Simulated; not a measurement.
Crystal: MgO2.

```xyz
12
Lattice="4.8286 0.0000 0.0000 0.0000 4.8286 0.0000 0.0000 0.0000 4.8286" Properties=species:S:1:pos:R:3 pbc="T T T"
Mg    0.0000    0.0000    0.0000
Mg    2.4143    0.0000    2.4143
Mg    2.4143    2.4143    0.0000
Mg    0.0000    2.4143    2.4143
O     2.8461    4.3968    0.4318
O     4.3968    0.4318    2.8461
O     0.4318    2.8461    4.3968
O     1.9825    1.9825    1.9825
O     2.8461    2.8461    2.8461
O     4.3968    1.9825    0.4318
O     0.4318    4.3968    1.9825
O     1.9825    0.4318    4.3968
```

The cell is a database's computed one.

* Program: an electronic-structure code
* Task: relaxation of cell and atoms
* Functional: RPBE
* Dispersion: D4
* Potentials or basis: built-in PAW
* Cutoff: 420 eV (not typed: the program's choice for these potentials)
* k mesh: 6 × 6 × 6
* Occupations: fermi-dirac, width 0.05 eV
* Spin: no spin polarisation

At the start: volume 9.38 Å³/atom.

Problem. Where does the relaxation end?

Solution. It ends after 7 steps and the volume is 9.69 Å³/atom (+3.3 %); space group Pa-3 (No. 205, to 0.05 Å).

The path:
```csv
step,energy change (eV),largest force (eV/Å),volume (Å³)
1,0.0000,0.1263,112.58
2,-0.0265,0.0654,114.16
3,-0.0317,0.0008,115.94
4,-0.0314,0.0124,116.02
5,-0.0502,0.0131,116.02
6,-0.0494,0.0022,116.25
7,-0.0511,0.0022,116.25
```

Final structure:
```yaml
crystal:
  lattice:
    - [4.88049, 0.00000, 0.00000]
    - [0.00000, 4.88049, 0.00000]
    - [0.00000, 0.00000, 4.88049]
  atoms:
    - { symbol: Mg, position: [0.00000, 0.00000, 0.00000] }
    - { symbol: Mg, position: [0.50000, 0.00000, 0.50000] }
    - { symbol: Mg, position: [0.50000, 0.50000, 0.00000] }
    - { symbol: Mg, position: [0.00000, 0.50000, 0.50000] }
    - { symbol: O, position: [0.58921, 0.91079, 0.08921] }
    - { symbol: O, position: [0.91079, 0.08921, 0.58921] }
    - { symbol: O, position: [0.08921, 0.58921, 0.91079] }
    - { symbol: O, position: [0.41079, 0.41079, 0.41079] }
    - { symbol: O, position: [0.58921, 0.58921, 0.58921] }
    - { symbol: O, position: [0.91079, 0.41079, 0.08921] }
    - { symbol: O, position: [0.08921, 0.91079, 0.41079] }
    - { symbol: O, position: [0.41079, 0.08921, 0.91079] }
```

Caveat: the plane-wave basis is chosen anew once the cell has moved, so the energies of steps on either side of that aren't comparable; the pressure holds a Pulay correction of +0.7 GPa for the finite cutoff; the PAW data sets come from PBE, with cores solved anew for the run's functional, which leaves a small shift of forces and pressure.

Timing: the RPBE+D4 cell relaxation behind this (12 atoms in its input) took 26 s of wall time on 2 threads of Arm Neoverse V2, with a peak memory of 0.45 GiB. The command was `dft run input.yaml --threads 2 --pin off --max-ram 5120MiB --backend cpu --events-out ev --progress --plain --runs-dir out`. The host was shared, so the time is rough. The program was a development build.
